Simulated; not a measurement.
**The bulk modulus of Ta2C from a series of volumes**

Reference cell: a structure deposited in the COD, its atoms then relaxed with PBE in this cell.

```xyz
3
Lattice="3.1059 0.0000 0.0000 -1.5530 2.6898 0.0000 0.0000 0.0000 4.9464" Properties=species:S:1:pos:R:3 pbc="T T T"
Ta    0.0000    1.7932    1.2540
Ta    1.5530    0.8966    3.6924
C     0.0000    0.0000    0.0000
```

Atom numbers follow the list; atoms alike are taken as one site, whose name carries the number of the first.

Level of theory: DFT, PBE, plane waves and PAW, scalar-relativistic, 420 eV cutoff, Γ-centred 17×17×10 k-points, Fermi–Dirac smearing 0.05 eV.

The cell is scaled uniformly, and the ions relax again at each size.

| V/V₀ | pressure (GPa) |
| --- | --- |
| 0.94 | 22.7 |
| 0.96 | 15.6 |
| 0.98 | 9.2 |
| 1.00 | ? |
| 1.02 | -1.6 |
| 1.04 | -6.3 |
| 1.06 | -10.4 |

(1) Estimate the row at V/V₀ = 1.00 and the bulk modulus.

Results:

(1) pressure (GPa): 3.5. Worked: a parabola in ln(V/V₀) through the other 6 rows gives 3.5 GPa there. It crosses zero pressure at V/V₀ = 1.013, the equilibrium volume of this functional, where the bulk modulus is B = −dP/d ln V = 258 GPa. The shape of the cell is held, so in this non-cubic crystal both values are those of uniform scaling, and B is an upper bound to the hydrostatic one.

Run times: 7 timed runs behind this (inputs of 3 atoms) took 32 to 48 s of wall time each (median 40 s), on one thread of Intel Xeon Platinum 8259CL (Skylake/Cascade Lake). Launch command: `dft run input.yaml --threads 1 --pin off --max-ram 3072MiB --backend cpu --events-out ev --progress --plain --runs-dir out`. The hosts were shared, so the times are rough. The program was a development build.
